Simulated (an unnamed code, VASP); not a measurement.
# Two plane-wave programs on CoH

```xyz
2
Lattice="0.0000 1.8430 1.8430 1.8430 0.0000 1.8430 1.8430 1.8430 0.0000" Properties=species:S:1:pos:R:3 pbc="T T T"
Co    0.0000    0.0000    0.0000
H     1.8430    1.8430    1.8430
```

The cell comes from a database or a generator and needn't be the stable form of this composition.

Alike in both runs: task single point; functional PBE; k mesh 12 × 12 × 12; occupations fermi-dirac, width 0.05 eV; collinear spin, ferromagnetic start.

|  | VASP | unnamed code |
| --- | --- | --- |
| version | VASP 6.6.1 | unnamed code |
| potentials or method | VASP PAW PBE potentials, release 64 (Co, H) | unnamed-code PAW |
| plane-wave cutoff (eV) | 520 | 420 |
| valence electrons in the cell | 10 | 18 |

|  | VASP | unnamed code | unnamed code less VASP |
| --- | --- | --- | --- |
| gap on the k mesh at the Fermi level (eV) | none | none | - |
| pressure (GPa) | 2.3 | 2.7 | +0.40 |
| net moment per atom (μB) | 0.58 | 0.58 | +0.003 |
| size of the moment on the site where the two differ most (μB) | 1.20 | 1.16 | -0.034 |

Site moments also hang on the region over which each program counts them. A gap of «none» marks a metal or a gap that the smearing closes. The two sets of potentials don't hold the same shells in valence.

Caveats: the pressure holds a Pulay correction of +0.3 GPa for the finite cutoff (unnamed code).

Time and hardware:

- unnamed code: 1.4 s of wall time on 2 threads of an Arm Neoverse V2, started by `dft run input.yaml --threads 2 --pin off --max-ram 5120MiB --backend cpu --events-out ev --progress --plain --runs-dir out`.

Each time is that of a single run on a shared host, so it is rough. A run may also have computed things that aren't shown. The unnamed code was a development build.
